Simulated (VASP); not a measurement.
# SrZrO3 (Pm-3m) in VASP: Born charges and dielectric tensor with LDA

Aim: the Born charges and dielectric tensor of SrZrO3 with LDA.

Everything below comes from runs of VASP 6.6.1. Logs are shortened: lines on timing, memory, paths and dates and some standing lists are left out, and cuts for length are marked.

**1. The structure**

The structure is cubic, space group Pm-3m (No. 221). Conventional cell: a = 4.099 Å, b = 4.099 Å, c = 4.099 Å, α = 90.00°, β = 90.00°, γ = 90.00°. Around Sr (site symmetry m-3m) lie 12 O at 2.90 Å. Around Zr (site symmetry m-3m) lie 6 O at 2.05 Å. Around O (site symmetry 4/mmm) lie 2 Zr at 2.05 Å.

Measurements of this composition are mostly on another form, of space group No. 62.

**2. Born charges and dielectric tensor, LDA**

INCAR reads:

```
  ALGO = Normal
  EDIFF = 1E-8
  ENCUT = 600
  IBRION = 8
  ISIF = 2
  ISMEAR = 0
  LASPH = True
  LCHARG = False
  LEPSILON = True
  LREAL = False
  LWAVE = False
  NELM = 80
  NSW = 1
  PREC = Accurate
  SIGMA = 0.02
```

KPOINTS reads:

```
k-points
0
Gamma
  2 2 2
```

POSCAR reads:

```
SrZrO3
1.0
    4.0988500000      0.0000000000      0.0000000000
    0.0000000000      4.0988500000      0.0000000000
    0.0000000000      0.0000000000      4.0988500000
Sr Zr O
1 1 3
Direct
    0.5000000000      0.5000000000      0.5000000000
    0.0000000000      0.0000000000      0.0000000000
    0.0000000000      0.5000000000      0.0000000000
    0.0000000000      0.0000000000      0.5000000000
    0.5000000000      0.0000000000      0.0000000000
```

Potentials or basis: VASP PAW LDA potentials, release 64 (Sr_sv, Zr_sv, O).

Run with:

```sh
cat potpaw_LDA.64/Sr_sv/POTCAR potpaw_LDA.64/Zr_sv/POTCAR potpaw_LDA.64/O/POTCAR > POTCAR
mpirun -np 1 vasp_std > vasp.out
```

OUTCAR:

```text
EDIFF = 1E-8
   ENCUT = 600
   IBRION = 8
   ISIF = 2
   ISMEAR = 0
   LASPH = True
   LEPSILON = True
   LREAL = False
   NELM = 80
   NSW = 1
   PREC = Accurate

 ion  position               nearest neighbor table
   1  0.500  0.500  0.500-   3 2.90   4 2.90   5 2.90   3 2.90   5 2.90   4 2.90   5 2.90   5 2.90
                             3 2.90   4 2.90   3 2.90   4 2.90   2 3.55   2 3.55   2 3.55   2 3.55
   2  0.000  0.000  0.000-   3 2.05   4 2.05   5 2.05   4 2.05   3 2.05   5 2.05   1 3.55   1 3.55
                             1 3.55   1 3.55   1 3.55   1 3.55   1 3.55   1 3.55
   3  0.000  0.500  0.000-   2 2.05   2 2.05   1 2.90   1 2.90   1 2.90   1 2.90
   4  0.000  0.000  0.500-   2 2.05   2 2.05   1 2.90   1 2.90   1 2.90   1 2.90
   5  0.500  0.000  0.000-   2 2.05   2 2.05   1 2.90   1 2.90   1 2.90   1 2.90

  LATTYP: Found a simple cubic cell.
 ALAT       =     4.0988500000

  Lattice vectors:

 A1 = (   4.0988500000,   0.0000000000,   0.0000000000)
 A2 = (   0.0000000000,   4.0988500000,   0.0000000000)
 A3 = (   0.0000000000,   0.0000000000,   4.0988500000)

Analysis of symmetry for initial positions (statically):
=====================================================================
 Subroutine PRICEL returns:
 Original cell was already a primitive cell.

 Routine SETGRP: Setting up the symmetry group for a
 simple cubic supercell.

 Subroutine GETGRP returns: Found 48 space group operations
 (whereof 48 operations were pure point group operations)
 out of a pool of 48 trial point group operations.

The static configuration has the point symmetry O_h .

Analysis of symmetry for dynamics (positions and initial velocities):
=====================================================================
 Subroutine PRICEL returns:
 Original cell was already a primitive cell.

 Routine SETGRP: Setting up the symmetry group for a
 simple cubic supercell.

 Subroutine GETGRP returns: Found 48 space group operations
 (whereof 48 operations were pure point group operations)
 out of a pool of 48 trial point group operations.

The dynamic configuration has the point symmetry O_h .

 Subroutine INISYM returns: Found 48 space group operations
 (whereof 48 operations are pure point group operations),
 and found     1 'primitive' translations

----------------------------------------------------------------------------------------

                                     Primitive cell

  volume of cell :      68.8630

  direct lattice vectors                    reciprocal lattice vectors
     4.098850000  0.000000000  0.000000000     0.243970870  0.000000000  0.000000000
     0.000000000  4.098850000  0.000000000     0.000000000  0.243970870  0.000000000
     0.000000000  0.000000000  4.098850000     0.000000000  0.000000000  0.243970870

  length of vectors
     4.098850000  4.098850000  4.098850000     0.243970870  0.243970870  0.243970870

  position of ions in fractional coordinates (direct lattice)
     0.500000000  0.500000000  0.500000000
     0.000000000  0.000000000  0.000000000
     0.000000000  0.500000000  0.000000000
     0.000000000  0.000000000  0.500000000
     0.500000000  0.000000000  0.000000000

  ion indices of the primitive-cell ions
[... 305 lines left out ...]
    -0.00018 -0.00000  0.00000
    -0.00000  0.00025  0.00000
     0.00000  0.00000 -0.00018

 MACROSCOPIC STATIC DIELECTRIC TENSOR (including local field effects in DFT)
 ------------------------------------------------------
           6.526985    -0.000000     0.000000
          -0.000000     6.526985     0.000000
          -0.000000    -0.000000     6.526985
 ------------------------------------------------------

 PIEZOELECTRIC TENSOR (including local field effects)  for field in x, y, z        (e  Angst)
          XX          YY          ZZ          XY          YZ          ZX
  --------------------------------------------------------------------------------
  x     0.00000     0.00000     0.00000     0.00000     0.00000     0.00000
  y     0.00000     0.00000     0.00000     0.00000     0.00000     0.00000
  z     0.00000     0.00000     0.00000     0.00000     0.00000     0.00000

 PIEZOELECTRIC TENSOR (including local field effects)  for field in x, y, z        (C/m^2)
          XX          YY          ZZ          XY          YZ          ZX
  --------------------------------------------------------------------------------
  x     0.00000     0.00000     0.00000     0.00000     0.00000     0.00000
  y     0.00000     0.00000     0.00000     0.00000     0.00000     0.00000
  z     0.00000     0.00000     0.00000     0.00000     0.00000     0.00000

 BORN EFFECTIVE CHARGES (including local field effects) (in |e|, cummulative output)
 ---------------------------------------------------------------------------------
 ion    1
    1     3.10998     0.00000    -0.00000
    2     0.00000     3.10998    -0.00000
    3    -0.00000     0.00000     3.10998
 ion    2
    1     8.07031     0.00000    -0.00000
    2     0.00000     8.07031    -0.00000
    3     0.00000     0.00000     8.07031
 ion    3
    1    -1.99371     0.00000    -0.00000
    2     0.00000    -7.19288     0.00000
    3     0.00000     0.00000    -1.99371
 ion    4
    1    -1.99371     0.00000    -0.00000
    2     0.00000    -1.99371    -0.00000
    3     0.00000     0.00000    -7.19288
 ion    5
    1    -7.19288     0.00000     0.00000
    2     0.00000    -1.99371     0.00000
    3     0.00000     0.00000    -1.99371

 INTERNAL STRAIN TENSOR FOR ION    5 for displacements in x,y,z  (eV/Angst):
          X           Y           Z          XY          YZ          ZX
  --------------------------------------------------------------------------------
  x     0.00000     0.00000     0.00000     0.00000     0.00000     0.00000
  y     0.00000     0.00000     0.00000     0.00000     0.00000     0.00000
  z     0.00000     0.00000     0.00000     0.00000     0.00000     0.00000

 SECOND DERIVATIVES (NOT SYMMETRIZED)
 ------------------------------------
               1X          1Y          1Z          2X          2Y          2Z          3X          3Y          3Z          4X          4Y          4Z          5X          5Y          5Z
  1X    -1.096015    0.000000   -0.000000    3.533691   -0.000000   -0.000000   -1.713821   -0.000000   -0.000000   -1.713821    0.000000    0.000000    0.989965   -0.000000    0.000000
  1Y    -0.000000   -1.096015    0.000000   -0.000000    3.533691   -0.000000   -0.000000    0.989965   -0.000000    0.000000   -1.713821    0.000000   -0.000000   -1.713821   -0.000000
  1Z    -0.000000   -0.000000   -1.096015   -0.000000   -0.000000    3.533691    0.000000   -0.000000   -1.713821   -0.000000   -0.000000    0.989965   -0.000000    0.000000   -1.713821
  2X     3.525618    0.000000   -0.000000    2.946653   -0.000000    0.000000   -5.907591    0.000000   -0.000000   -5.907591    0.000000   -0.000000    5.342910   -0.000000    0.000000
  2Y     0.000000    3.525618    0.000000   -0.000000    2.946653   -0.000000   -0.000000    5.342910    0.000000    0.000000   -5.907591   -0.000000    0.000000   -5.907591   -0.000000
  2Z    -0.000000   -0.000000    3.525618    0.000000    0.000000    2.946653   -0.000000   -0.000000   -5.907591    0.000000    0.000000    5.342910   -0.000000   -0.000000   -5.907591
  3X    -1.715993    0.000000    0.000000   -5.925280    0.000000    0.000000    4.230499    0.000000    0.000000   -1.284041    0.000000    0.000000    4.694815    0.000000    0.000000
  3Y    -0.000000    0.982305   -0.000000    0.000000    5.336004    0.000000    0.000000  -15.702103    0.000000   -0.000000    4.691897    0.000000    0.000000    4.691897    0.000000
  3Z     0.000000    0.000000   -1.715993    0.000000    0.000000   -5.925280    0.000000    0.000000    4.230499    0.000000    0.000000    4.694815    0.000000    0.000000   -1.284041
  4X    -1.715993    0.000000    0.000000   -5.925280    0.000000    0.000000   -1.284041    0.000000    0.000000    4.230499    0.000000    0.000000    4.694815    0.000000    0.000000
  4Y     0.000000   -1.715993    0.000000    0.000000   -5.925280    0.000000    0.000000    4.694815    0.000000    0.000000    4.230499    0.000000    0.000000   -1.284041    0.000000
  4Z     0.000000    0.000000    0.982305    0.000000    0.000000    5.336004    0.000000    0.000000    4.691897   -0.000000   -0.000000  -15.702103    0.000000    0.000000    4.691897
  5X     0.982305   -0.000000    0.000000    5.336004    0.000000    0.000000    4.691897    0.000000   -0.000000    4.691897   -0.000000    0.000000  -15.702103    0.000000    0.000000
  5Y     0.000000   -1.715993    0.000000    0.000000   -5.925280    0.000000    0.000000    4.694815    0.000000    0.000000   -1.284041    0.000000    0.000000    4.230499    0.000000
  5Z     0.000000    0.000000   -1.715993    0.000000    0.000000   -5.925280    0.000000    0.000000   -1.284041    0.000000    0.000000    4.694815    0.000000    0.000000    4.230499

 Eigenvectors and eigenvalues of the dynamical matrix
 ----------------------------------------------------

   1 f  =   16.762061 THz   105.319137 2PiTHz  559.122180 cm-1    69.322284 meV
             X         Y         Z           dx          dy          dz
      2.049425  2.049425  2.049425     0.000000   -0.000000    0.033927
      0.000000  0.000000  0.000000     0.000000   -0.000000    0.168218
      0.000000  2.049425  0.000000     0.000000    0.000000    0.225678
      0.000000  0.000000  2.049425     0.000000   -0.000000   -0.932036
      2.049425  0.000000  0.000000    -0.000000   -0.000000    0.225678
[... 105 lines left out ...]
  15 f/i=    9.998483 THz    62.822320 2PiTHz  333.513483 cm-1    41.350383 meV
             X         Y         Z           dx          dy          dz
      2.049425  2.049425  2.049425     0.075748   -0.140950    0.001998
      0.000000  0.000000  0.000000     0.207623   -0.386337    0.005476
      0.000000  2.049425  0.000000    -0.287580    0.184283   -0.007584
      0.000000  0.000000  2.049425    -0.287580    0.535118   -0.002612
      2.049425  0.000000  0.000000    -0.099036    0.535118   -0.007584

--------------------------------------------------------------------------------------------------------

 MACROSCOPIC STATIC DIELECTRIC TENSOR IONIC CONTRIBUTION
 ------------------------------------------------------
           8.300132    -0.000000     0.000000
          -0.000000     8.300132    -0.000000
           0.000000    -0.000000     8.300132
 ------------------------------------------------------

 ELASTIC MODULI CONTR FROM IONIC RELAXATION (kBar)
 Direction    XX          YY          ZZ          XY          YZ          ZX
 --------------------------------------------------------------------------------
 XX           0.0000      0.0000      0.0000      0.0000      0.0000      0.0000
 YY           0.0000      0.0000      0.0000      0.0000      0.0000      0.0000
 ZZ           0.0000      0.0000      0.0000      0.0000      0.0000      0.0000
 XY           0.0000      0.0000      0.0000      0.0000      0.0000      0.0000
 YZ           0.0000      0.0000      0.0000      0.0000      0.0000      0.0000
 ZX           0.0000      0.0000      0.0000      0.0000      0.0000      0.0000
 --------------------------------------------------------------------------------

 PIEZOELECTRIC TENSOR IONIC CONTR  for field in x, y, z        (C/m^2)
          XX          YY          ZZ          XY          YZ          ZX
  --------------------------------------------------------------------------------
  x     0.00000     0.00000     0.00000     0.00000     0.00000     0.00000
  y     0.00000     0.00000     0.00000     0.00000     0.00000     0.00000
  z     0.00000     0.00000     0.00000     0.00000     0.00000     0.00000
```

Wall time 2.6 min (1 thread of Intel Xeon 6975P-C (Granite Rapids), shared host); peak memory 0.26 GiB.

Results:

```yaml
Band_gap_on_the_k_mesh: 3.10 eV, indirect (least direct gap 3.34 eV)
Electronic_dielectric_tensor_diagonal: 6.53
Born_charges_mean_of_the_diagonal: Sr +3.11; Zr +8.07; O -3.73 e
Highest_phonon_frequency_at_Γ_LO-TO_splitting_left_out: 559 cm⁻¹
Most_unstable_mode: 334i cm⁻¹
```

Phonon frequencies in cm⁻¹ (negative: imaginary):
| q point | frequencies |
| --- | --- |
| (0.000, 0.000, 0.000) | -334 -334 -334 -306 -306 -306 0 0 0 100 100 100 559 559 559 |

Electronic dielectric tensor:
```
6.53 0.00 0.00
0.00 6.53 0.00
0.00 0.00 6.53
```

Born effective charge tensors (e):
atom 1, Sr
```
3.11 0.00 0.00
0.00 3.11 0.00
0.00 0.00 3.11
```
atom 2, Zr
```
8.07 0.00 0.00
0.00 8.07 0.00
0.00 0.00 8.07
```
atom 3, O
```
-1.99  0.00  0.00
 0.00 -7.19  0.00
 0.00  0.00 -1.99
```
atom 4, O
```
-1.99  0.00  0.00
 0.00 -1.99  0.00
 0.00  0.00 -7.19
```
atom 5, O
```
-7.19  0.00  0.00
 0.00 -1.99  0.00
 0.00  0.00 -1.99
```

Caveat: the k mesh is coarse (spacing up to 0.77 Å⁻¹), so the values aren't converged; some modes are imaginary.
